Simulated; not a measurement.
Smearing, entropy and the zero-width energy in GePt3

Computed with DFT PBE, scalar-relativistic, plane waves, PAW.

```
CELL_PARAMETERS angstrom
3.91510 -3.91238 0.00000
3.91510 3.91238 0.00000
-3.90709 0.00000 3.99541
ATOMIC_POSITIONS crystal
Ge 0.25129 0.25129 0.50012
Ge 0.74871 0.74871 0.49988
Pt 0.25080 0.74920 0.50000
Pt 0.74920 0.25080 0.50000
Pt 0.69280 0.69280 0.00227
Pt 0.30720 0.30720 0.99773
Pt 0.80842 0.19158 0.00000
Pt 0.19158 0.80842 0.00000
```

- plane-wave cutoff: 420 eV
- Γ-centred k-mesh: 8×8×10
- spin treatment: unpolarised

The same metal under several smearings of width σ, on one mesh. F is the free energy, TS the smearing's entropy term for the cell of 8 atoms, and E = F + TS. Gaussian occupations are ½ erfc[(ε − μ)/σ], and N counts both spins. Spin–orbit coupling is left out, which shifts the bands of heavy elements.

```tsv
rule	σ (eV)	F − F(narrowest) (meV/atom)	TS (meV/cell)
Fermi–Dirac	0.01	-0.008	0.347
Fermi–Dirac	0.02	-0.078	1.608
Fermi–Dirac	0.05	-0.756	14.669
Gaussian	0.02	0.000	0.215
Gaussian	0.1	-0.389	7.678
Gaussian	0.2	-2.081	39.673
Gaussian	0.5	-19.907	398.412
```

Q: For a density of states N (both spins) that is flat over the smeared range, TS = Nσ²/2 (Gaussian) and (π²/3)Nσ² (Fermi–Dirac). What N does each run give?

A:
| rule | σ (eV) | N (states/eV a cell) |
| --- | --- | --- |
| Fermi–Dirac | 0.01 | 1.05 |
| Fermi–Dirac | 0.02 | 1.22 |
| Fermi–Dirac | 0.05 | 1.78 |
| Gaussian | 0.02 | 1.07 |
| Gaussian | 0.1 | 1.54 |
| Gaussian | 0.2 | 1.98 |
| Gaussian | 0.5 | 3.19 |

Equal entropy needs σ_Gauss = π√(2/3) σ_FD = 2.57 σ_FD, so a Fermi–Dirac width acts like a Gaussian one 2.57 times as large. At moderate widths N lies between 1.22 and 1.98. The drift shows structure in the density of states within the smeared window (a rise with width points to a dip at the Fermi level, a fall to a peak or a steep flank), or a mesh too coarse for the narrower widths. At the narrowest widths only the few mesh levels within σ of μ count, so N can scatter there.

Q: To second order F = E0 − TS/2 and E = E0 + TS/2. How well does E0 = (E + F)/2 undo the smearing?

A:
| rule | σ (eV) | F − E0(narrowest) (meV/atom) | (E + F)/2 − E0(narrowest) (meV/atom) |
| --- | --- | --- | --- |
| Fermi–Dirac | 0.01 | -0.02 | 0.00 |
| Fermi–Dirac | 0.02 | -0.09 | 0.01 |
| Fermi–Dirac | 0.05 | -0.77 | 0.15 |
| Gaussian | 0.02 | -0.01 | 0.00 |
| Gaussian | 0.1 | -0.40 | 0.08 |
| Gaussian | 0.2 | -2.09 | 0.39 |
| Gaussian | 0.5 | -19.92 | 4.98 |

At Gaussian 0.2 eV the free energy is off by -2.09 meV/atom and the mean by 0.39. What remains is of order σ⁴ plus the mesh error of the narrowest run, which is no exact reference. Forces and stress are derivatives of F, not of E0, so they keep the σ² error.

Ordered by equivalent Gaussian width, both smearing rules trace nearly the same curve: the apparent density of states climbs from about 1.05 to 3.19 states/eV per cell, with only the two narrowest runs out of order. This suggests that the Fermi level lies in a valley of a metallic spectrum, and broader smearing draws in the denser states around it. The likely chemical origin is mixing of Pt 5d with Ge 4p states, together with the filling of the d band by Ge valence electrons, which removes the high density of states that elemental platinum has at its Fermi level.

The positive residue in (E + F)/2 fits the same picture, since upward curvature of the density of states leaves an error of that sign. From Gaussian 0.1 to 0.5 eV, however, it grows more slowly than σ⁴, so the valley is probably too sharp for the leading correction to suffice, though sampling error may contribute. The totals alone can't establish the orbital origin of the valley, or whether it helps stabilise the compound.

Run times: 7 timed runs behind this (PBE single point; inputs of 8 atoms) took 84 s to 2 min of wall time each (median 91 s), on 2 threads of Intel Xeon at 2.5 GHz (Skylake/Cascade Lake). Launch command: `dft run input.yaml --threads 2 --pin off --max-ram 5120MiB --backend cpu --events-out ev --progress --plain --runs-dir out`. The hosts were shared, and the program was a development build.
